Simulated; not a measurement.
# In$_{2}$HgS$_{4}$, a database entry at a rescaled volume

```xyz
14
Lattice="0.0000 5.3515 5.3515 5.3515 0.0000 5.3515 5.3515 5.3515 0.0000" Properties=species:S:1:pos:R:3 pbc="T T T"
Hg    0.0000    0.0000    0.0000
Hg    2.6758    2.6758    2.6758
In    6.6894    6.6894    6.6894
In    6.6894    4.0136    4.0136
In    4.0136    4.0136    6.6894
In    4.0136    6.6894    4.0136
S     4.1528    4.1528    4.1528
S     9.2260    6.8285    6.8285
S     6.5503    6.5503    4.1528
S     6.8285    9.2260    6.8285
S     4.1528    6.5503    6.5503
S     9.2260    9.2260    9.2260
S     6.5503    4.1528    6.5503
S     6.8285    6.8285    9.2260
```

Method: r2SCAN, no spin polarisation; PAW, plane waves to 500 eV, 4×4×4 Γ-centred mesh, fermi-dirac occupations (width 0.035 eV), atoms fixed.

**Question.** Metal or insulator? Give the gap.

**Answer.** The gap is 1.30 eV, indirect (the least direct gap found is 1.54 eV). A semilocal functional usually gives too small a gap.

**Question.** Which orbitals make up the band edges?

**Answer.** Within 0.7 eV of the edges, the states project mainly on S p (91 %) below the gap and on Hg s (44 %), S s (22 %) and S p (14 %) above it.

**Question.** Give the Bader charges.

**Answer.** Bader charges in e: In +1.49, Hg +0.63, S -0.90. In the mean In gives up most and S takes most.

**Question.** What does the stress say?

**Answer.** The pressure is 7.1 GPa (compression positive), so with the atoms held at these fractions the cell would first expand; the forces are large, so a full relaxation may end otherwise.

**Question.** What is the formation energy?

**Answer.** -0.59 eV an atom against the elements' usual phases (free molecules for gases, crystals otherwise, with no correction for O₂ or N₂), so it is bound against them; other compounds may still compete. Relaxing would lower it.

**Question.** Describe some of the short contacts.

**Answer.** In–S at 2.54 Å: least valence density 0.41 e/Å³ and ELF 0.30 there. Hg–S at 2.56 Å: least valence density 0.44 e/Å³ and ELF 0.29 there. These are pseudo-fields; inside the PAW spheres they differ from the all-electron ones.

**Question.** Where is the largest force?

**Answer.** The largest is on S8 (and as large on other atoms): 1.20 eV/Å, components (0.69, -0.69, -0.69). It makes 121° with the line to a nearest neighbour, In3 at 2.54 Å.

Origin: a database entry at a rescaled volume. Caveats: no spin-orbit coupling, which can shift this gap by tenths of an eV.

Timing: the run behind this (14 atoms in its input) took 3.3 min of wall time on one thread (processor not recorded). The program was a development build.
